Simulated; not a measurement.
# Calculated gradients around a point defect for MgS with Sb replacing S

Defect: Sb replacing S, cell charge -1, 54 atoms; a supercell of MgS (rock salt type, Fm-3m) built from a computed structure from the Materials Project (it need not be an observed phase), with all atoms left at the host's positions.

Space group Fm-3m (No. 225); a = 15.6264 Å.

```
site  Wyckoff  site symmetry       x       y       z
 Mg1      32f            .3m  0.3333  0.8333  0.8333
 Mg2      24e           4m.m  0.5000  0.0000  0.8333
 Mg6      48h           m.m2  0.8333  0.1667  0.0000
Mg27       4a           m-3m  0.0000  0.5000  0.5000
  Sb       4b           m-3m  0.5000  0.0000  0.0000
 S29      48i           m.m2  0.6667  0.1667  0.0000
 S32      32f            .3m  0.8333  0.1667  0.1667
 S42      24e           4m.m  0.0000  0.5000  0.3333
```

One atom of each set is listed; the run and its k-mesh use a cell of 54 atoms with edges of 11.05, 11.05, 11.05 Å.

Level of theory: DFT, PBE, plane waves and PAW, scalar-relativistic, 420 eV cutoff, Γ-centred 2×2×2 k-points, Fermi–Dirac smearing 0.01 eV, cell charge -1.

Conventions: |V_zz| ≥ |V_yy| ≥ |V_xx|, η = (V_xx − V_yy)/V_zz, C_Q = eQV_zz/h.

Moments used: Q(121Sb) = -543.0 mb; Q(25Mg) = 199.4 mb; Q(33S) = -69.40 mb.

Task: List the sites by distance from the defect with their parameters.

Result: The run is not spin-polarised.

| site | atoms alike | distance (Å) | to the next image (Å) | V_zz (10²¹ V/m²) | η | C_Q (MHz) |
| --- | --- | --- | --- | --- | --- | --- |
| Sb | 1 | 0.00 | 11.05 | 0.00 | – | 0 |
| Mg2 | 6 | 2.60 | 9.39 | -1.20 | 0.00 | -5.79 |
| S29 | 12 | 3.68 | 7.37 | -1.58 | 0.01 | 2.65 |
| Mg1 | 8 | 4.51 | 7.81 | -0.010 | 0.00 | -0.048 |
| S42 | 6 | 5.21 | 8.24 | -0.12 | 0.00 | 0.200 |
| Mg6 | 12 | 5.82 | 5.82 | 0.10 | 0.90 | 0.487 |
| S32 | 8 | 6.38 | 6.38 | 0.34 | 0.00 | -0.565 |
| Mg27 | 1 | 7.81 | 7.81 | 0.00 | – | 0 |

In the pure host every site is cubic and has no gradient, so all of these come from the defect and its images; values under about 0.05 can also be numerical noise.

The impurity has 6 Mg at 2.60 Å.

The defect repeats with the cell of 54 atoms, so it feels its images. Mg6, S32 and Mg27 lie about as near to a second image as to the first, so V_zz and η there (zeros too) aren't those beside a lone defect. A uniform background compensates the cell's charge. Without spin–orbit coupling (the program notes it for Sb) the gradients can shift by some per cent, and by up to a factor of two, as the program warns. The neighbours have not yet relaxed around the defect (largest force 0.68 eV/Å), and relaxing can change the values around it severalfold. Where η is near 1 the sign of V_zz means little.

Hardware: 1 thread of Arm Neoverse V2 (aarch64; 8 cores open to the job, memory cap 3.0 GiB, no GPU), a shared host with a load of 0.6 a core. Wall time 82 s, CPU time 82 s, peak memory 1.7 GiB.
